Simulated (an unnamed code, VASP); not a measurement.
# Sn8TeSe7 (SnSe0.9Te0.1, orthorhombic SnSe-type solid solution): VASP beside the unnamed code, part 2 of 2

Wanted: the spread between two codes on one cell, functional and k mesh. The cell is invented: As first built, before any earlier steps moved the atoms or strained the cell (in the runner's words): 1x2x2 conventional cells of the SnSe type (32 atoms: 14 Se, 16 Sn, 2 Te); Se/Te share their sites, the best of 600 random draws by like-pair counts in two shells; start lattice of SnSe; atoms moved at random by 0.02 A. It may not be a known or stable phase. Of the first pair: The structure shown is the start of the unnamed-code relaxation below; VASP solves that cell, so the two are compared at the walk's first step.

VASP 6.6.1 and the unnamed code.

So far. Step 3 (VASP: single point, PBE, start cell, pair 1): The run ends at a pressure of 4.36 GPa, with forces up to 2.0 eV/Å.

## Step 5: unnamed code: relaxation, PBE

This run makes the geometry at which the two programs are then compared. The cell compared in this pair holds 924.33 Å³, against 845.09 Å³ for the pair before.

The structure compared here is the end of the unnamed-code relaxation.

This is the run of step 2 again, met here at its other cell.

## Step 6: VASP: single point, PBE, relaxed cell, pair 2

The same cell, functional, mesh and smearing now go to VASP, with its own data sets.

INCAR reads:

```
SYSTEM = Sn8TeSe7
PREC = Accurate
ENCUT = 500
EDIFF = 1E-06
NELM = 120
ISMEAR = -1
SIGMA = 0.01
LREAL = Auto
ALGO = Normal
GGA = PE
NBANDS = 188
LORBIT = 11
LWAVE = .FALSE.
LCHARG = .FALSE.
ISIF = 2
ISYM = 0
LASPH = .TRUE.
GGA_COMPAT = .FALSE.
EFERMI = MIDGAP
KPAR = 4
```

POSCAR reads:

```
Sn8TeSe7
1.0
   11.7773760000      0.0004340000      0.0115010000
    0.0003200000      8.4254050000     -0.0010100000
    0.0089800000     -0.0010710000      9.3151340000
Se Sn Te
14 16 2
Direct
    0.8540050000      0.1251200000      0.2404050000
    0.6420550000      0.3778550000      0.4870250000
    0.3567000000      0.1274000000      0.0132550000
    0.1495500000      0.3750950000      0.2636600000
    0.6459500000      0.3748600000      0.9906600000
    0.3573550000      0.1246900000      0.5101250000
    0.1476900000      0.3749500000      0.7588650000
    0.8508600000      0.6246950000      0.2371100000
    0.6437100000      0.8723900000      0.4875150000
    0.3583550000      0.6219350000      0.0137450000
    0.1464050000      0.8746700000      0.2603650000
    0.8527200000      0.6248400000      0.7419050000
    0.6430550000      0.8751000000      0.9906450000
    0.3544600000      0.6249300000      0.5101100000
    0.1222100000      0.1254850000      0.0621350000
    0.3838850000      0.3754950000      0.3107450000
    0.6199250000      0.1256850000      0.1894750000
    0.8761400000      0.3758500000      0.4382000000
    0.1225000000      0.1364650000      0.5510000000
    0.3810200000      0.3745800000      0.8110150000
    0.6099650000      0.1251500000      0.6824200000
    0.8799700000      0.3873300000      0.9504550000
    0.1242700000      0.6239400000      0.0625700000
    0.3804850000      0.8741050000      0.3112950000
    0.6165250000      0.6242950000      0.1900250000
    0.8782000000      0.8743050000      0.4386350000
    0.1204400000      0.6124600000      0.5503150000
    0.3904450000      0.8746400000      0.8183500000
    0.6193900000      0.6252100000      0.6897550000
    0.8779100000      0.8633250000      0.9497700000
    0.8588200000      0.1255200000      0.7336900000
    0.1415900000      0.8742700000      0.7670800000
```

KPOINTS reads:

```
Points of the shifted mesh
8
Reciprocal
 0.2500000000  0.2500000000  0.2500000000 1
 0.2500000000  0.2500000000  0.7500000000 1
 0.2500000000  0.7500000000  0.2500000000 1
 0.2500000000  0.7500000000  0.7500000000 1
 0.7500000000  0.2500000000  0.2500000000 1
 0.7500000000  0.2500000000  0.7500000000 1
 0.7500000000  0.7500000000  0.2500000000 1
 0.7500000000  0.7500000000  0.7500000000 1
```

PAW data sets: Se, Sn_d and Te (PBE family, release 64).

Started as:

```bash
mpirun -np 4 vasp_std
```

The log of the run:

```text
[... set-up lines as in an earlier step ...]
 entering main loop
       N       E                     dE             d eps       ncg     rms          rms(c)
DAV:   1     0.433837499482E+04    0.43384E+04   -0.13055E+05  3008   0.209E+03
DAV:   2     0.796646293527E+03   -0.35417E+04   -0.34735E+04  3008   0.622E+02
DAV:   3    -0.266711308033E+02   -0.82332E+03   -0.78008E+03  3344   0.239E+02
DAV:   4    -0.127680124373E+03   -0.10101E+03   -0.97734E+02  3528   0.760E+01
[...]
DAV:  13    -0.130048499829E+03   -0.39930E-05   -0.88653E-05  4240   0.306E-02    0.130E-02
DAV:  14    -0.130048498105E+03    0.17241E-05   -0.16931E-05  3824   0.158E-02    0.493E-03
DAV:  15    -0.130048498201E+03   -0.95839E-07   -0.15845E-06  1992   0.594E-03
   1 F= -.13004850E+03 E0= -.13004850E+03  d E =0.000000E+00
```

From OUTCAR (step 6):

```text
  Total        0.2180783     -0.0727747      0.1251978     -0.0029797     -0.0057062      0.0162336
  in kB        0.3780027     -0.1261430      0.2170097     -0.0051648     -0.0098908      0.0281383
  external PRESSURE =       0.1562898 kB  Pullay stress =       0.0000000 kB

 POSITION                                       TOTAL-FORCE (eV/Angst)
 -----------------------------------------------------------------------------------
     10.06014      1.05430      2.24910         0.005570      0.000350     -0.008817
      7.56622      3.18334      4.54371        -0.006139     -0.002963     -0.009786
      4.20115      1.07354      0.12745         0.005292     -0.003338      0.010999
      1.76379      3.16011      2.45737        -0.006125     -0.000613      0.007215
      7.61661      3.15757      9.23518        -0.002814     -0.001884     -0.007792
      4.21333      1.05017      4.75587         0.003763      0.000150      0.008027
      1.74634      3.15836      7.07025        -0.002654      0.000651      0.008922
     10.02323      5.26342      2.21787         0.007492      0.001005     -0.006482
      7.58587      7.35000      4.54779        -0.004967      0.002641     -0.012010
      4.22080      5.24020      0.13153         0.004546      0.005321      0.009861
      1.72688      7.36923      2.42614        -0.003260     -0.000289      0.009046
     10.04967      5.26411      6.92012         0.001389     -0.000042     -0.010694
      7.58268      7.37229      9.23450        -0.003877     -0.000105     -0.009453
      4.17939      5.26490      4.75519         0.004030      0.001921      0.011281
[...]
-----------------------------------------------------------------------------------
    total drift:                               -0.000452      0.000877      0.006364

  FREE ENERGIE OF THE ION-ELECTRON SYSTEM (eV)
  ---------------------------------------------------
  free  energy   TOTEN  =      -130.0484982005 eV

  energy  without entropy=     -130.0484982005  energy(sigma->0) =     -130.04849820

[... 1 part as in an earlier step ...]

[... 2 further parts left out ...]
[key lines of the parts left out:]
E-fermi :   5.3541
```

The run ends at a pressure of 0.02 GPa, with forces up to 0.024 eV/Å.

## Step 7: Comparison

What differs besides the data sets and the points named for the pairs above, as far as they apply: the data sets hold 480 valence electrons in the unnamed code (on its default PAW (the set named soft_2) files) and 320 in VASP; the cutoff is 420 eV in the unnamed code and 500 eV in VASP (PREC = Accurate, projectors in real space); the unnamed code's pressure holds a Pulay correction, VASP's none. Total energies have different zeros and are not compared.

Compared:

| quantity | unnamed code | VASP | difference |
| --- | --- | --- | --- |
| pressure (GPa) | -0.01 | 0.02 | -0.03 |
| gap on the k mesh (eV) | 1.530 | 1.522 | +0.008 |

The largest component of a force difference here is 19 meV/Å. A gap on the mesh is an upper bound, since the band edges may lie between its points.

## Step 8: Results

| Quantity | Value |
| --- | --- |
| r.m.s. force difference (single point, PBE, start cell, pair 1) | 2.2 % of the r.m.s. force |
| difference in gap on the k mesh (single point, PBE, relaxed cell, pair 2) | 0.0085 eV |
| r.m.s. force difference (single point, PBE, relaxed cell, pair 2) | 8.8 meV/Å |

In words: The r.m.s. force difference is 2.2 % of the r.m.s. force (single point, PBE, start cell, pair 1), within the 3 % picked in this series as the mark of a large difference. The data sets hold unlike numbers of valence electrons (480 in the unnamed code and 320 in VASP), so part of the differences may come from the potentials. How closely two codes agree says nothing of how well the functional describes the real material.

[Lines on the potential files, build, host, timing and source positions are cut from VASP's logs without a mark.]

[Logs are printed without paths, hosts, clocks, repeated set-up lines and the standing remarks that a program may print on its own settings, such as how far it seeks lower states.]

[Hosts, paths, dates, database ids (printed as entryN), source tags and the programs' standing remarks are cut or masked in the printed files.]

[VASP runs that did not converge can be left out without a line of their own.]
